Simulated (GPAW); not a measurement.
Runs of GPAW 26.7.0 on GaAs. It takes space group P6_3mc (No. 186, hexagonal). The conventional cell has a = 3.994 Å, b = 3.994 Å, c = 6.586 Å, α = 90.00°, β = 90.00°, γ = 120.00°. Around As (site symmetry 3m) lie 4 Ga at 2.45 to 2.46 Å. Around Ga (site symmetry 3m) lie 4 As at 2.45 to 2.46 Å. Measurements of this composition are mostly on another form, of space group No. 216.

```tsv
task	level	potentials or basis	cell	k mesh	cutoff (eV)	smearing	convergence	displacement	relaxed first	ecut relax	mesh quality	gap on the mesh (eV)	pressure (GPa)	largest force (eV/Å)
single point	PBE	GPAW PAW data sets (gpaw-data 1.2.1), pw	as given	8 × 8 × 4	600	fermi-dirac 0.05 eV	-	-	-	-	not flagged	(b)	3.8	0.02
Born charges	revPBE+D3(BJ)	the program's PAW data sets (release 1.2.1) made for this functional, pw	relaxed	4 × 4 × 2	510	fermi-dirac 0.01 eV	density=1e-06 eigenstates=1e-09	0.01	cell	600	coarse	(a)	0.0	-
electron localisation function	revPBE	the program's PAW data sets (release 1.2.1) made for this functional, pw	as given	4 × 4 × 2	510	fermi-dirac 0.01 eV	-	-	-	-	coarse	0.62	5.3	0.04
single point	PBE	GPAW PAW data sets (gpaw-data 1.2.1), pw	atoms moved at random, drawn with an rms of 0.05 Å	8 × 8 × 4	600	fermi-dirac 0.05 eV	-	-	-	-	not flagged	0.39	3.9	0.76
```

Alike in all rows: no spin polarisation.

**Question.** Estimate the missing entries.

**Answer.** (a) 0.59; (b) 0.54.

Caveats: some runs use coarse meshes; the cutoff is short for stress and forces, so pressures can be off by a GPa or more (some runs); the LO-TO splitting is left out (some runs).

A k mesh can miss the band edges, and the runs leave out spin-orbit coupling on As, Ga.

Run times: 4 timed runs behind this (inputs of 4 atoms) needed 8.3 s to 3.2 min of wall time each, on one thread of Arm Neoverse V1 or Arm Neoverse V2. The hosts were shared, so the times are rough.
